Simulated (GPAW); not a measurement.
A run of GPAW 26.7.0 is set up as follows.

Contents of run.py:

```python
from ase import Atoms
from ase.dft.bandgap import bandgap
from ase.io import write
from gpaw import GPAW, PW

atoms = Atoms(['Si', 'C'],
              cell=[[0.0, 2.179, 2.179],
                    [2.179, 0.0, 2.179],
                    [2.179, 2.179, 0.0]],
              scaled_positions=[[0.0, 0.0, 0.0],
                                [0.75, 0.75, 0.75]],
              pbc=True)

calc = GPAW(mode=PW(800),
            xc={'name': 'vdW-DF-cx', 'backend': 'libvdwxc'},
            kpts={'size': (10, 10, 10), 'gamma': True},
            occupations={'name': 'fermi-dirac', 'width': 0.05},
            nbands=11,
            convergence={'density': 1e-05, 'energy': 1e-05},
            maxiter=150,
            txt='gpaw.txt')
atoms.calc = calc
energy = atoms.get_potential_energy()
forces = atoms.get_forces()
calc.write('gs.gpw')
write('result.traj', atoms)
print(f'Energy: {energy:.6f} eV')
print('Forces (eV/A):')
print(forces.round(4))
print('Fermi level:', round(calc.get_fermi_level(), 4), 'eV')
print(f'Gap: {bandgap(calc)[0]:.4f} eV, direct: {bandgap(calc, direct=True)[0]:.4f} eV')

path = atoms.cell.bandpath('GXWKGLUWLK,UX', npoints=100, eps=1e-4)
bs_calc = calc.fixed_density(kpts=path, symmetry='off', nbands=19,
                             convergence={'bands': 'CBM+6.0', 'eigenstates': 1e-6}, txt='bands.txt')
bs = bs_calc.band_structure()
bs.write('bs.json')
print(f'Gap on the path: {bandgap(bs_calc)[0]:.4f} eV')
```

Potentials or basis: GPAW PAW data sets (gpaw-data 1.2.1), pw.

Command:

```sh
$ OMP_NUM_THREADS=1 python run.py
```

(1) What does it give for the band gap along the path?

(2) Estimate the band gap on the k mesh.

## Answers

(1) 1.33 eV, indirect (least direct gap 4.52 eV).

(2) 1.33 eV, indirect (least direct gap 4.52 eV).

Caveat: the PAW data sets were made with another functional, which shifts forces and pressure a little.

**The experiment to reproduce.**

From “Insight into the structural, elastic and electronic properties of a new orthorhombic 6O-SiC polytype”, 2020, pmc:7200658, for a bulk crystal of SiC: band gap 2.4 eV (indirect).

Measured gap of SiC: 2.4 eV (indirect; quoted in “Insight into the structural, elastic and electronic properties of a new orthorhombic 6O-SiC polytype”, 2020, pmc:7200658). This calculation gives 1.33 eV (-1.07 eV). The value is that of vdW-DF-cx, without temperature or zero-point motion.

Time and hardware: the vdW-DF-cx band structure behind this (2 atoms in its input) needed 18 s of wall time on one thread of AMD EPYC 9R14 (Zen 4). The host was shared with other jobs, which can slow a run.
